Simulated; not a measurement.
## ScF3: stable or not

It was relaxed at this level from a measured cell (COD).

Method: DFT PBE, scalar-relativistic, plane waves, PAW. Plane waves to 420 eV, a 6×6×6 mesh through Γ for the 12-atom cell and 0.02 eV Gaussian smearing; no spin polarisation.

```
Sc F
1.0
     7.89512    0.00000    0.00000
    -3.94756    6.83737    0.00000
     0.00000    0.00000    4.06319
Sc F
3 9
Direct
  0.50000 0.00000 0.00000
  0.50000 0.50000 0.00000
  0.00000 0.50000 0.00000
  0.21405 0.42810 0.00000
  0.78595 0.21405 0.00000
  0.57190 0.78595 0.00000
  0.78595 0.57190 0.00000
  0.21405 0.78595 0.00000
  0.42810 0.21405 0.00000
  0.50000 0.00000 0.50000
  0.50000 0.50000 0.50000
  0.00000 0.50000 0.50000
```

The zero of energy is the elements' standard structures at the same level (F₂ as a molecule); no fitted shifts are applied.

**Question.** These tests were run: energy against the elements; random kick, then relaxation without symmetry; elastic tensor. What do they show?

**Answer.**

| test | result |
| --- | --- |
| energy against the elements | −3.959 eV/atom |
| random kick, then relaxation without symmetry | returns |
| elastic tensor | least eigenvalue 16 GPa |

It fails none of these tests. Competing phases weren't compared here. Phonons away from Γ weren't computed.

The kick test ran on a coarse mesh. The run for the elastic tensor used a 6×6×6 k mesh.

Wall times with 12 atoms in the input, where recorded: PBE single point, 3.7 s; PBE cell relaxation, 96 s; PBE elastic-constant run, 11 min. They ran on one thread of AMD EPYC 7R43 (Zen 3). Launch command: `dft run input.yaml --threads 1 --pin off --max-ram 2560MiB --backend cpu --events-out ev --progress --plain --runs-dir out`. Each time covers all that its run computed. The hosts were shared with other jobs. The program was a development build.
